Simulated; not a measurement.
The following input was run with an electronic-structure code.

```yaml
crystal:
  lattice:
    - [0.02473794, 3.46250052, 3.48487281]
    - [3.48690051, 0.011186145, 3.498424605]
    - [3.47784345, 3.466995255, 0.020243205]
  atoms:
    - { symbol: Mg, position: [0.2530862554, 0.1933170587, 0.2244962273] }
    - { symbol: Mg, position: [0.7401967747, 0.7702337624, 0.7578384376] }
    - { symbol: Sn, position: [0.00671697, 0.0364491789, 0.0176653351] }
basis:
  ecutwfc: 420
kpoints:
  mp_grid: { grid: [10, 10, 10] }
hamiltonian:
  xc: pbe
scf:
  occupations: { method: gaussian, width: 0.1 }
output:
  forces: true
  stress: true
  eigenvalues: true
  populations: true
```

It can be run as
```bash
dft run input.yaml --threads 1 --pin off --backend cpu --events-out ev --progress --plain --runs-dir out  # memory cap (--max-ram) not shown
```

Level of theory: DFT PBE, scalar-relativistic, plane waves, PAW.

From the run's log, abridged:

```
Pseudopotentials: kind: paw
Pseudopotential: Mg, paw, valence charge 10, recommended cutoff 420 eV (normal)
Pseudopotential: Sn, paw, valence charge 14, recommended cutoff 420 eV (normal)
Functional definition: PBE
Crystal: 3 atoms, lattice volume = 83.577 Å³
Basis set: ecut = 420 eV, 1643 PW (Γ), exchange–correlation on 72×72×72 points (8 copies of the dense FFT grid, shifted against one another)
Bands: 21, of which v1, the nominal top of the filled ones, is band 17 counted from 1 (16 counted from 0)
Symmetry: 1 space group operations
Space group: P1 (ITA 1), of the structure as read, at distance tolerance 4.4e-5 Å
k-points: 504 of 1000 (time reversal used)
Initial density: superposition of atomic densities (neutral atoms: chi_scale 0, normalization atom), corrected by the library's trained network
Initial wavefunctions: pseudopotential atomic-orbital guess
Functional: x = pbe(κ = 0.804, μ = 0.21951497), c = pbe(β = 0.06672455)
SCF iter   1: F=—  HF=-9871.743752 eV  |F-HF|=—  |Δ(HF+E_count)|=         —  Δρ=1.69e-3  dr2=4.44e-3  ethr=1.77e-3  ⟨swp⟩=6.1  Hψ=50900  notcnv=0
SCF iter   2: F=—  HF=-9871.742890 eV  |F-HF|=—  |Δ(HF+E_count)|=   8.62e-4  Δρ=1.24e-3  dr2=2.57e-3  ethr=1.31e-5  ⟨swp⟩=2.2  Hψ=19550  notcnv=0
SCF iter   3: F=—  HF=-9871.742544 eV  |F-HF|=—  |Δ(HF+E_count)|=   3.46e-4  Δρ=4.53e-4  dr2=1.56e-4  ethr=7.56e-6  ⟨swp⟩=2.0  Hψ=12611  notcnv=0
SCF iter   4: F=—  HF=-9871.742472 eV  |F-HF|=—  |Δ(HF+E_count)|=   7.17e-5  Δρ=2.07e-4  dr2=3.96e-5  ethr=4.58e-7  ⟨swp⟩=2.6  Hψ=17876  notcnv=0
SCF iter   5: F=—  HF=-9871.742489 eV  |F-HF|=—  |Δ(HF+E_count)|=   1.67e-5  Δρ=7.80e-5  dr2=9.22e-6  ethr=1.17e-7  ⟨swp⟩=2.0  Hψ=15560  notcnv=0
SCF iter   6: F=—  HF=-9871.742493 eV  |F-HF|=—  |Δ(HF+E_count)|=   4.16e-6  Δρ=2.77e-5  dr2=1.43e-6  ethr=2.71e-8  ⟨swp⟩=3.0  Hψ=19238  notcnv=0
SCF iter   7: F=—  HF=-9871.742495 eV  |F-HF|=—  |Δ(HF+E_count)|=   1.36e-6  Δρ=1.30e-5  dr2=1.80e-7  ethr=4.20e-9  ⟨swp⟩=2.0  Hψ=15138  notcnv=0
SCF iter   8: F=-9871.742495 eV  HF=-9871.742495 eV  |F-HF|=4.88e-9  |Δ(HF+E_count)|=   6.82e-8  Δρ=3.92e-6  dr2=2.16e-8  ethr=2.94e-10  ⟨swp⟩=6.0  Hψ=44512  notcnv=0
SCF 1 converged in 8 iterations: F = -9871.742495 eV  dr2 = 2.16e-8
SCF converged after 8 iterations
Free energy (F): -9871.742495 eV
Harris-Foulkes:  -9871.742495 eV  (|F-HF|=4.88e-9)
Internal energy: -9871.740488 eV  (E = F + TS)
E sigma→0 (E₀):  -9871.741491 eV
Entropy (-TS):   -0.002007 eV (-0.669 meV/atom)
Fermi energy:    6.167370 eV
--- Per-component energies (eV) ---
  E_band       = -854.178144
  E_kinetic    = 338.064637
  E_local      = -4561.945537  (includes V_loc(G=0)·N_el)
  E_nonlocal   = 159.276381
  E_hartree    = 1897.633275
  E_xc         = -439.227686
  E_vxc        = -169.408144  (∫ρ·V_xc dr)
  E_paw        = -4723.354763  (= ΣΔE_a)
  E_vpaw       = -415.435761  (= ΣTr[D̂ρ^β])
  E_aug_tail   = -0.000005  (compensation charges beyond the density's cutoff)
  E_ewald      = -2542.186790
  E_smearing   = -0.002007  (= −TS)
--- Forces (eV/Å), atoms counted from 1 ---
  atom   1  Mg     1.72210858     1.54758020     1.52663865
  atom   2  Mg    -0.23472823     0.10958051     0.03235776
  atom   3  Sn    -1.48737943    -1.65715226    -1.55899491
--- Stress (GPa, compression-positive) ---
        1.238600       2.560247       2.367403
        2.560247       1.498099       3.095802
        2.367403       3.095802       0.857305
  P = ⅓ Tr σ = 1.1980 GPa (11.980 kbar)
--- Band table (eV; the first three rows and the last of 504) ---
  k-point 0: bands = ["-70.4451", "-70.2931", "-37.2096", "-37.2004", "-37.1911", "-37.0588", "-37.0418", "-37.0400", "-14.8180", "-14.7613", "-14.7458", "-14.7063", "-14.7005", "-2.5587", "5.7002", "6.2604", "6.3619", "7.1732", "8.3040", "8.5803", "8.6273"]
  k-point 1: bands = ["-70.4451", "-70.2931", "-37.2096", "-37.2004", "-37.1911", "-37.0588", "-37.0418", "-37.0400", "-14.8178", "-14.7612", "-14.7458", "-14.7062", "-14.7003", "-2.4864", "5.2039", "5.8224", "6.2595", "7.4383", "8.3874", "8.6119", "8.9962"]
  k-point 2: bands = ["-70.4451", "-70.2931", "-37.2096", "-37.2004", "-37.1911", "-37.0588", "-37.0418", "-37.0400", "-14.8174", "-14.7611", "-14.7458", "-14.7058", "-14.7000", "-2.2783", "4.0471", "5.5562", "6.0642", "7.1343", "8.6664", "8.9626", "9.6656"]
  k-point 503: bands = ["-70.4451", "-70.2931", "-37.2096", "-37.2004", "-37.1911", "-37.0590", "-37.0418", "-37.0400", "-14.8177", "-14.7582", "-14.7432", "-14.7066", "-14.7011", "-1.4099", "1.4543", "5.3363", "5.6324", "6.8292", "8.5319", "8.9172", "10.3293"]
--- Löwdin populations: 3 sites ---
  site symbol q [e]
     0     Mg      8.7259
     1     Mg      8.7519
     2     Sn     16.1991
  spilling = 0.009502 (of n_electrons = 34.000000)
```

The calculation finished and met its thresholds.

The PBE single point behind this (3 atoms in its input) took 2.2 min on one thread (processor not recorded). The program was a development build.
